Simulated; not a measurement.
# AgAu (R-3m): further runs

The runs below take AgAu through single point, equation of state, with LDA.

Everything below comes from runs of the program. Logs are shortened: lines on timing, memory, paths and dates and some standing lists are left out, and cuts for length are marked.

**1. The crystal as given**

It takes space group R-3m (No. 166, trigonal). The conventional cell has a = 2.915 Å, b = 2.915 Å, c = 14.192 Å, α = 90.00°, β = 90.00°, γ = 120.00°. Au (site symmetry -3m) is surrounded by 6 Ag at 2.90 Å and 6 Au at 2.92 Å. Ag (site symmetry -3m) has 6 Au at 2.90 Å and 6 Ag at 2.92 Å as nearest neighbours.

The cell comes from a database or a generator and needn't be the stable form of this composition.

**2. Single point, LDA, 16.36 Å³/atom (volume scaled by 0.94)**

The input, input.yaml:

```yaml
crystal:
  lattice:
    - [1.4278328268, 0.8243596669, 4.6340702856]
    - [-1.4278328268, 0.8243596669, 4.6340702856]
    - [0.0, -1.6487193339, 4.6340702856]
  atoms:
    - { symbol: Au, position: [0.5, 0.5, 0.5] }
    - { symbol: Ag, position: [0.0, 0.0, 0.0] }
hamiltonian:
  xc: lda
  pseudopotentials: { kind: paw }
kpoints:
  mp_grid: { grid: [11, 11, 11] }
scf:
  occupations: { method: fermi_dirac, width: 0.05 }
output:
  forces: true
  stress: true
  eigenvalues: true
```

Potentials or basis: built-in PAW.

Command:

```
> dft run input.yaml --threads 2 --pin off --max-ram 5632MiB --backend cpu --events-out ev --progress --plain --runs-dir out
```

What it wrote:

```text
Warning: RAYON_NUM_THREADS=2 ignored (pool sized by the plan → 2); use --threads N
basis.fft_grid_basis auto: the FFT boxes are laid along the combinations [[1, 0, -1], [0, 1, -1], [0, 0, 1]] of the cell's own vectors, 2.856, 2.856 and 4.919 Å long. The dense box has 20×20×36 points. Along the cell's own vectors, as sized, it would have 36×36×36, 3.24 times as many. Of the 12 symmetry operations that the crystal satisfies within crystal.symmetry.tolerance (time reversal apart; of a slab, those that keep its plane) the dense box along the cell's own vectors carries 12, and the one as laid loses 8 of those. basis.fft_grid_basis: typed keeps the cell's own vectors: state it where this run's energies or levels are differenced outside the engine with another run's, or held beside a run that keeps those vectors.
Engine: dft, x86_64-unknown-linux-gnu
Pseudopotentials: kind: paw
Pseudopotential: Au, paw, valence charge 19, recommended cutoff 420 eV (normal), Au.paw
Pseudopotential: Ag, paw, valence charge 19, recommended cutoff 420 eV (normal), Ag.paw
Functional definition: SPW92
  exchange = slater_x
  correlation = pw_c
Crystal: 2 atoms, lattice volume = 32.727 Å³
Basis set: ecut = 420 eV, 663 PW (Γ), FFT grids on a1−a3, a2−a3, a3
Bands: 23, of which v1, the nominal top of the filled ones, is band 19 counted from 1 (18 counted from 0)
Symmetry: 12 space group operations
Space group: R-3m (ITA 166), of the structure as read, at distance tolerance 3.2e-5 Å
k-points: 146 of 1331
Non-local potential: Au, projectors of the file, l = 0: 3, l = 1: 2, l = 2: 2, l = 3: 1
Non-local potential: Ag, projectors of the file, l = 0: 3, l = 1: 2, l = 2: 2, l = 3: 1
PAW form: soft (Blöchl's): semilocal exchange-correlation on the pseudo side does not see the compensation charge
PAW frozen core: Au, regenerated for the run's functional, and the local potential with it (the file was generated under x = pbe(κ = 0.804, μ = 0.2195149727645171), c = pbe(β = 0.06672455060314922))
PAW frozen core: Ag, regenerated for the run's functional, and the local potential with it (the file was generated under x = pbe(κ = 0.804, μ = 0.2195149727645171), c = pbe(β = 0.06672455060314922))
PAW one-centre angular grid: Au, 590 points (default); XC on 64 Gauss nodes
PAW one-centre angular grid: Ag, 590 points (default); XC on 64 Gauss nodes
Initial density: superposition of atomic densities (neutral atoms: chi_scale 0, normalization atom), corrected by the library's trained network
Initial wavefunctions: pseudopotential atomic-orbital guess
Functional: x = slater, c = lda
SCF iter   1: F=—  HF=-20323.219165 eV  |F-HF|=—  |Δ(HF+E_count)|=         —  Δρ=1.17e-2  dr2=3.69e-2  ethr=1.77e-3  ⟨swp⟩=4.7  Hψ=12734  notcnv=0
preconditioner: auto → Kerker (q_TF=auto, 2.797 Å⁻¹)  [metal: Δε(μ)=0.033 eV  Ē_g=11.474 eV  σ=0.050 eV  W_gap=0.16  n_scr=16 (ndim 8)  ℏωp=30.4 eV  f_vac=0.000  D(μ)=0.39/eV (n_scr^D=2)]
SCF iter   2: F=—  HF=-20323.210096 eV  |F-HF|=—  |Δ(HF+E_count)|=   9.07e-3  Δρ=4.06e-3  dr2=2.99e-3  ethr=9.71e-5  ⟨swp⟩=2.5  Hψ=6521  notcnv=0  defer=8
SCF iter   3: F=—  HF=-20323.209185 eV  |F-HF|=—  |Δ(HF+E_count)|=   9.11e-4  Δρ=1.53e-3  dr2=2.98e-4  ethr=7.87e-6  ⟨swp⟩=2.3  Hψ=4367  notcnv=0  defer=8
SCF iter   4: F=—  HF=-20323.209099 eV  |F-HF|=—  |Δ(HF+E_count)|=   8.61e-5  Δρ=1.96e-4  dr2=9.27e-6  ethr=7.84e-7  ⟨swp⟩=2.9  Hψ=6432  notcnv=0  defer=8
SCF iter   5: F=—  HF=-20323.209107 eV  |F-HF|=—  |Δ(HF+E_count)|=   7.98e-6  Δρ=4.77e-5  dr2=1.79e-6  ethr=2.44e-8  ⟨swp⟩=2.9  Hψ=5571  notcnv=0  defer=8
SCF iter   6: F=—  HF=-20323.209107 eV  |F-HF|=—  |Δ(HF+E_count)|=   4.90e-7  Δρ=1.92e-5  dr2=2.04e-7  ethr=4.70e-9  ⟨swp⟩=1.6  Hψ=3880  notcnv=0  defer=8
SCF iter   7: F=-20323.209106 eV  HF=-20323.209107 eV  |F-HF|=3.43e-9  |Δ(HF+E_count)|=   5.77e-8  Δρ=3.99e-6  dr2=5.77e-9  ethr=2.63e-10  ⟨swp⟩=4.3  Hψ=11529  notcnv=0
SCF 1 converged in 7 iterations: F = -20323.209106 eV  dr2 = 5.77e-9
SCF converged after 7 iterations
Free energy (F): -20323.209106 eV
Harris-Foulkes:  -20323.209107 eV  (|F-HF|=3.43e-9)
Internal energy: -20323.205967 eV  (E = F + TS)
E sigma→0 (E₀):  -20323.207537 eV
Entropy (-TS):   -0.003139 eV (-1.570 meV/atom)
Fermi energy:    19.664650 eV
--- Per-component energies (eV) ---
  E_band       = -420.394374
  E_kinetic    = 1133.679330
  E_local      = -3783.046323  (includes V_loc(G=0)·N_el)
  E_nonlocal   = 167.466260
  E_hartree    = 1676.114257
  E_xc         = -411.298594
  E_vxc        = -510.804830  (∫ρ·V_xc dr)
  E_paw        = -13193.520313  (= ΣΔE_a)
  E_vpaw       = -779.914018  (= ΣTr[D̂ρ^β])
  E_aug_tail   = 0.001522  (compensation charges beyond the density's cutoff)
  E_ewald      = -5913.849631
  E_core_change = 1.247525  (= ΣΔE_core)
  E_smearing   = -0.003139  (= −TS)
  E_closure    = -0.000000  (closes the sum)
  Σ components = -20323.209106   (vs F -20323.209106, Δ=0.00e0)
--- Forces (eV/Å), atoms counted from 1 ---
  atom   1  Au     0.00000000     0.00000000     0.00000000
  atom   2  Ag     0.00000000     0.00000000    -0.00000000
  max |Σ_I F_I| component: 1.60e-28 eV/Å
--- Stress (GPa, compression-positive) ---
       -1.595303      -0.000000       0.000000
       -0.000000      -1.595303      -0.000000
        0.000000      -0.000000       0.342493
  P = ⅓ Tr σ = -0.9494 GPa (-9.494 kbar)
--- Band table (eV; the first three rows and the last of 146) ---
  k-point 0: bands = ["-86.0591", "-72.2167", "-37.4041", "-37.2832", "-37.2832", "-35.7460", "-35.6998", "-35.6998", "10.2091", "12.6074", "14.6671", "14.6671", "14.7508", "14.7508", "14.7799", "16.0924", "16.0924", "17.2986", "17.2986", "18.8171", "23.3105", "34.0436", "34.9098"]
  k-point 1: bands = ["-86.0584", "-72.2156", "-37.4017", "-37.2985", "-37.2871", "-35.7453", "-35.7115", "-35.7028", "10.4745", "12.7887", "14.5720", "14.6372", "14.7786", "14.8679", "14.8750", "15.9805", "16.1358", "16.5592", "17.2336", "19.7566", "23.3940", "34.1211", "35.0674"]
  k-point 2: bands = ["-86.0564", "-72.2127", "-37.3953", "-37.3392", "-37.2973", "-35.7433", "-35.7426", "-35.7107", "11.2180", "13.2477", "14.3367", "14.3798", "15.0343", "15.0845", "15.2273", "15.5513", "15.8491", "16.3145", "17.0603", "21.1068", "23.8647", "32.0676", "34.8198"]
  k-point 145: bands = ["-86.0584", "-72.2156", "-37.3952", "-37.2985", "-37.2869", "-35.7531", "-35.7114", "-35.7030", "11.5782", "13.0052", "14.4075", "14.5404", "14.9557", "15.0146", "15.1171", "15.2908", "15.8244", "16.0496", "16.6991", "16.9718", "30.9294", "31.7560", "34.9336"]
```

Wall time 3.9 s (2 threads of Intel Xeon at 2.70GHz, shared host); peak memory 0.4 GiB.

What came out:

```
Free energy            : -20323.2091 eV
Pressure               : -0.9 GPa
Band gap on the k mesh : none (metal or under the smearing width)
```

Caveat: the PAW data sets come from PBE, with cores solved anew for the run's functional, which leaves a small shift of forces and pressure.

**3. Single point, LDA, 16.71 Å³/atom (volume scaled by 0.96)**

input.yaml, as its differences from that of step 2:

```diff
@@ -2,5 +2,5 @@
   lattice:
-    - [1.4278328268, 0.8243596669, 4.6340702856]
-    - [-1.4278328268, 0.8243596669, 4.6340702856]
-    - [0.0, -1.6487193339, 4.6340702856]
+    - [1.4378883189, 0.8301652079, 4.6667056587]
+    - [-1.4378883189, 0.8301652079, 4.6667056587]
+    - [0.0, -1.660330416, 4.6667056587]
   atoms:
```

Potentials or basis: built-in PAW.

Command:

```
> dft run input.yaml --threads 2 --pin off --max-ram 5632MiB --backend cpu --events-out ev --progress --plain --runs-dir out
```

Run time: 3.8 s. Hardware: 2 threads of Intel Xeon at 2.70GHz, shared host; peak memory 0.4 GiB.

The run converged. Its results:

| Quantity | Value |
| --- | --- |
| Free energy | -20323.1979 eV |
| Pressure | -4.1 GPa |
| Band gap on the k mesh | none (metal or under the smearing width) |

Caveat: the PAW data sets come from PBE, with cores solved anew for the run's functional, which leaves a small shift of forces and pressure.

**4. Single point, LDA, 17.06 Å³/atom (volume scaled by 0.98)**

input.yaml, as its differences from that of step 3:

```diff
@@ -2,5 +2,5 @@
   lattice:
-    - [1.4378883189, 0.8301652079, 4.6667056587]
-    - [-1.4378883189, 0.8301652079, 4.6667056587]
-    - [0.0, -1.660330416, 4.6667056587]
+    - [1.4478051034, 0.8358906662, 4.6988908527]
+    - [-1.4478051034, 0.8358906662, 4.6988908527]
+    - [0.0, -1.6717813324, 4.6988908527]
   atoms:
```

Command:

```
> dft run input.yaml --threads 2 --pin off --max-ram 5632MiB --backend cpu --events-out ev --progress --plain --runs-dir out
```

Wall time 3.6 s (2 threads of Intel Xeon at 2.70GHz, shared host); peak memory 0.4 GiB.

The run converged. Its results:

```
Free energy            : -20323.1738 eV
Pressure               : -6.9 GPa
Band gap on the k mesh : none (metal or under the smearing width)
```

Caveat: the PAW data sets come from PBE, with cores solved anew for the run's functional, which leaves a small shift of forces and pressure.

**5. Single point, LDA, 17.41 Å³/atom**

input.yaml, as its differences from that of step 4:

```diff
@@ -2,5 +2,5 @@
   lattice:
-    - [1.4478051034, 0.8358906662, 4.6988908527]
-    - [-1.4478051034, 0.8358906662, 4.6988908527]
-    - [0.0, -1.6717813324, 4.6988908527]
+    - [1.4575878671, 0.8415387474, 4.7306410783]
+    - [-1.4575878671, 0.8415387474, 4.7306410783]
+    - [0.0, -1.6830774949, 4.7306410783]
   atoms:
```

Command:

```
> dft run input.yaml --threads 2 --pin off --max-ram 5632MiB --backend cpu --events-out ev --progress --plain --runs-dir out
```

Run time: 3.6 s. Hardware: 2 threads of Intel Xeon at 2.70GHz, shared host; peak memory 0.41 GiB.

It converged, with:

```
Free energy            : -20323.1385 eV
Pressure               : -9.3 GPa
Band gap on the k mesh : none (metal or under the smearing width)
```

Caveat: the PAW data sets come from PBE, with cores solved anew for the run's functional, which leaves a small shift of forces and pressure.

**6. Single point, LDA, 17.76 Å³/atom (volume scaled by 1.02)**

input.yaml, as its differences from that of step 5:

```diff
@@ -2,5 +2,5 @@
   lattice:
-    - [1.4575878671, 0.8415387474, 4.7306410783]
-    - [-1.4575878671, 0.8415387474, 4.7306410783]
-    - [0.0, -1.6830774949, 4.7306410783]
+    - [1.4672410482, 0.8471120141, 4.7619707402]
+    - [-1.4672410482, 0.8471120141, 4.7619707402]
+    - [0.0, -1.6942240283, 4.7619707402]
   atoms:
@@ -19 +19,5 @@
   eigenvalues: true
+  write_density: true
+  write_potential: true
+  elf: true
+  volumetric_format: npy
```

Potentials or basis: built-in PAW.

Command:

```
> dft run input.yaml --threads 2 --pin off --max-ram 5632MiB --backend cpu --events-out ev --progress --plain --runs-dir out
```

It took 5.8 s on 2 threads of Intel Xeon at 2.70GHz, shared host; peak memory 0.41 GiB.

The run converged. Its results:

- Free energy: -20323.0936 eV
- Pressure: -11.3 GPa
- Band gap on the k mesh: none (metal or under the smearing width)

Caveat: the PAW data sets come from PBE, with cores solved anew for the run's functional, which leaves a small shift of forces and pressure.

**7. Single point, LDA, 18.10 Å³/atom (volume scaled by 1.04)**

The input, input.yaml:

```yaml
crystal:
  lattice:
    - [1.4767688544, 0.8526128956, 4.7928934946]
    - [-1.4767688544, 0.8526128956, 4.7928934946]
    - [0.0, -1.7052257913, 4.7928934946]
  atoms:
    - { symbol: Au, position: [0.5, 0.5, 0.5] }
    - { symbol: Ag, position: [0.0, 0.0, 0.0] }
hamiltonian:
  xc: lda
  pseudopotentials: { kind: paw }
kpoints:
  mp_grid: { grid: [11, 11, 11] }
scf:
  occupations: { method: fermi_dirac, width: 0.05 }
output:
  forces: true
  stress: true
  eigenvalues: true
```

Command:

```
> dft run input.yaml --threads 2 --pin off --max-ram 5632MiB --backend cpu --events-out ev --progress --plain --runs-dir out
```

It took 5.7 s on 2 threads of Intel Xeon at 2.70GHz, shared host; peak memory 0.41 GiB.

Results (log left out):

| Quantity | Value |
| --- | --- |
| Free energy | -20323.0405 eV |
| Pressure | -13.1 GPa |
| Band gap on the k mesh | none (metal or under the smearing width) |

Caveat: the PAW data sets come from PBE, with cores solved anew for the run's functional, which leaves a small shift of forces and pressure.

**8. Single point, LDA, 18.45 Å³/atom (volume scaled by 1.06)**

input.yaml, as its differences from that of step 7:

```diff
@@ -2,5 +2,5 @@
   lattice:
-    - [1.4767688544, 0.8526128956, 4.7928934946]
-    - [-1.4767688544, 0.8526128956, 4.7928934946]
-    - [0.0, -1.7052257913, 4.7928934946]
+    - [1.4861752791, 0.8580436974, 4.8234223017]
+    - [-1.4861752791, 0.8580436974, 4.8234223017]
+    - [0.0, -1.7160873949, 4.8234223017]
   atoms:
@@ -19 +19,5 @@
   eigenvalues: true
+  write_density: true
+  write_potential: true
+  elf: true
+  volumetric_format: npy
```

Command:

```
> dft run input.yaml --threads 2 --pin off --max-ram 5632MiB --backend cpu --events-out ev --progress --plain --runs-dir out
```

Wall time 6 s (2 threads of Intel Xeon at 2.70GHz, shared host); peak memory 0.42 GiB.

It converged, with:

```
Free energy            : -20322.9802 eV
Pressure               : -14.6 GPa
Band gap on the k mesh : none (metal or under the smearing width)
```

Caveat: the PAW data sets come from PBE, with cores solved anew for the run's functional, which leaves a small shift of forces and pressure.

**9. Equation of state, LDA**

Potentials or basis: built-in PAW.

This step only gathers the single runs of the series.

Results:

- Equilibrium volume: 16.27 Å³/atom (rough: see the caveat)
- Bulk modulus at fixed shape and positions: 167 GPa (rough)

Energy against volume, from the lowest point:
```csv
volume (Å³/atom),energy (meV/atom)
16.364,0.00
16.712,5.61
17.060,17.67
17.408,35.31
17.756,57.75
18.104,84.32
18.453,114.44
```

Caveat: the minimum lies near or beyond the end of the volumes run; the cell was scaled at fixed shape and fractional positions, which overstates the stiffness of a crystal with free parameters, most of all of layers and chains.
